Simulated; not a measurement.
**Relaxation of Al17FeN18**

Theory: DFT PBE, scalar-relativistic, plane waves, PAW. Settings: 420 eV cutoff, 2×2×2 k-mesh, shifted by half a step, Gaussian smearing of 0.01 eV, collinear spin.

What was changed: Fe on a Al site (Wyckoff letter b), charge +1, atoms relaxed at the host's cell.

In a supercell of 36 atoms the defect feels its periodic images.

Command:

```bash
dft run input.yaml --threads 4 --pin off --max-ram 10240MiB --backend cpu --events-out ev --progress --plain --runs-dir out
```

Input:

```yaml
crystal:
  lattice:
    - [0.0, -5.4216800216, -5.0180433219]
    - [-4.6953126299, 2.7108400108, -5.0180433219]
    - [4.6953126299, 2.7108400108, -5.0180433219]
  atoms:
    - { symbol: Fe, position: [0.3854759174, 0.0528311226, 0.0557508419], spin: 4.0 }
    - { symbol: Al, position: [0.0544432001, 0.3897084953, 0.0554064905] }
    - { symbol: Al, position: [0.3891179874, 0.7217504454, 0.3887183825] }
    - { symbol: Al, position: [0.3891121476, 0.3897147217, 0.7207557139] }
    - { symbol: Al, position: [0.0544502112, 0.056417481, 0.3887152565] }
    - { symbol: Al, position: [0.7224051722, 0.7217406703, 0.0554035474] }
    - { symbol: Al, position: [0.7225787545, 0.3898717943, 0.3888739164] }
    - { symbol: Al, position: [0.0560199862, 0.7233223346, 0.7223304804] }
    - { symbol: Al, position: [0.7224141997, 0.0564102295, 0.7207467751] }
    - { symbol: Al, position: [0.1096653893, 0.1123322133, 0.7759713273] }
    - { symbol: Al, position: [0.7780177729, 0.4453207265, 0.7774526339] }
    - { symbol: Al, position: [0.1096671925, 0.7769682975, 0.1113311062] }
    - { symbol: Al, position: [0.1111570945, 0.4453290132, 0.4443255182] }
    - { symbol: Al, position: [0.7787854901, 0.1121958705, 0.1111963419] }
    - { symbol: Al, position: [0.4450324274, 0.7769654681, 0.7759710221] }
    - { symbol: Al, position: [0.4448910129, 0.4460876286, 0.1111993835] }
    - { symbol: Al, position: [0.7780312936, 0.7784515643, 0.4443238908] }
    - { symbol: Al, position: [0.4449135576, 0.1122041525, 0.4450968235] }
    - { symbol: "N", position: [0.2589294466, 0.9287518107, 0.9191578932] }
    - { symbol: "N", position: [0.9285716246, 0.2626373223, 0.9278684339] }
    - { symbol: "N", position: [0.2615660356, 0.5958822474, 0.2616419019] }
    - { symbol: "N", position: [0.2615667435, 0.2626391872, 0.5948809085] }
    - { symbol: "N", position: [0.9285798104, 0.9288677297, 0.2616411201] }
    - { symbol: "N", position: [0.5953342182, 0.5958686406, 0.9278700312] }
    - { symbol: "N", position: [0.5953703294, 0.2626723319, 0.2616617662] }
    - { symbol: "N", position: [0.9285192228, 0.5958177077, 0.594819406] }
    - { symbol: "N", position: [0.5953457597, 0.9288594351, 0.5948781887] }
    - { symbol: "N", position: [0.3152344404, 0.3290092234, 0.980928879] }
    - { symbol: "N", position: [0.9830575983, 0.6503559453, 0.9838639945] }
    - { symbol: "N", position: [0.3149684817, 0.9818651036, 0.3249396472] }
    - { symbol: "N", position: [0.317552891, 0.6503620515, 0.6493696814] }
    - { symbol: "N", position: [0.9840042944, 0.3180615112, 0.3170501919] }
    - { symbol: "N", position: [0.6576070651, 0.9831155346, 0.979012253] }
    - { symbol: "N", position: [0.6507612552, 0.6512962032, 0.317048007] }
    - { symbol: "N", position: [0.9830607335, 0.9848571687, 0.6493653986] }
    - { symbol: "N", position: [0.6507535907, 0.3180495433, 0.6503018045] }
  host:
    lattice:
      - [3.1302084199, 0.0, 0.0]
      - [-1.56510421, 2.7108400108, 0.0]
      - [0.0, 0.0, 5.0180433219]
    atoms:
      - { symbol: Al, position: [0.6666666667, 0.3333333333, 0.4992342259] }
      - { symbol: Al, position: [0.3333333333, 0.6666666667, 0.9992342259] }
      - { symbol: "N", position: [0.6666666667, 0.3333333333, 0.8807657741] }
      - { symbol: "N", position: [0.3333333333, 0.6666666667, 0.3807657741] }
total_charge: 1
basis:
  ecutwfc: 420
  xc_grid: 2
kpoints:
  mp_grid: { grid: [2, 2, 2], shift: [0.5, 0.5, 0.5] }
hamiltonian:
  xc: pbe
scf:
  occupations: { method: gaussian, width: 0.01 }
output:
  forces: true
  stress: false
  eigenvalues: true
  populations: true
  charged_corrections:
    defect_position: [0.38914415, 0.05581081, 0.05581081]
    epsilon: [[8.2944, 0.0, 0.0], [0.0, 8.2944, 0.0], [0.0, 0.0, 9.8365]]
  write_density: true
  write_potential: true
  elf: true
  volumetric_format: npy
magnetization:
  spin_polarized: true
relax:
  adjacent_minimum: "off"
  f_tol: 0.025
  max_steps: 45
```

F is the free energy.

Steps:

| step | F − F(1) (eV) | largest force component (eV/Å) |
| --- | --- | --- |
| 1 | 0.0000 | 1.125 |
| 2 | -0.1856 | 0.775 |
| 3 | -0.2703 | 0.143 |
| 4 | -0.2746 | 0.048 |
| 5 | -0.2745 | 0.081 |
| 6 | -0.2746 | 0.048 |
| 7 | -0.2745 | 0.081 |
| 8 | -0.2758 | 0.013 |
| 9 | -0.2759 | 0.005 |

Relaxed structure:

```
CELL_PARAMETERS angstrom
0.00000 -5.42168 -5.01804
-4.69531 2.71084 -5.01804
4.69531 2.71084 -5.01804
ATOMIC_POSITIONS crystal
Fe 0.39026 0.05781 0.05443
Al 0.05040 0.39074 0.05639
Al 0.39065 0.72045 0.38876
Al 0.38910 0.39002 0.71835
Al 0.05299 0.05813 0.38876
Al 0.72325 0.71791 0.05639
Al 0.72188 0.38934 0.38887
Al 0.05490 0.72240 0.72097
Al 0.72253 0.05659 0.71840
Al 0.10894 0.11729 0.77469
Al 0.77706 0.44456 0.77588
Al 0.11022 0.77772 0.11470
Al 0.10976 0.44578 0.44350
Al 0.77804 0.11240 0.11261
Al 0.44976 0.77647 0.77471
Al 0.44494 0.44552 0.11262
Al 0.77829 0.77725 0.44350
Al 0.44578 0.11325 0.44537
N 0.26595 0.93352 0.92718
N 0.92634 0.26228 0.92800
N 0.26189 0.59576 0.26140
N 0.26129 0.26346 0.59322
N 0.92828 0.92938 0.26142
N 0.59477 0.59384 0.92799
N 0.59431 0.26179 0.26076
N 0.92800 0.59548 0.59475
N 0.59598 0.92878 0.59324
N 0.31208 0.31925 0.98212
N 0.98565 0.65312 0.98324
N 0.31646 0.98391 0.31915
N 0.31715 0.65247 0.65136
N 0.98287 0.31832 0.31680
N 0.65181 0.97959 0.98217
N 0.65084 0.65033 0.31681
N 0.98498 0.98464 0.65135
N 0.64956 0.31705 0.65002
```

The run converged. It took 3.2 min on 4 threads of Arm Neoverse V2, with other jobs on the host, peak memory 1.2 GiB.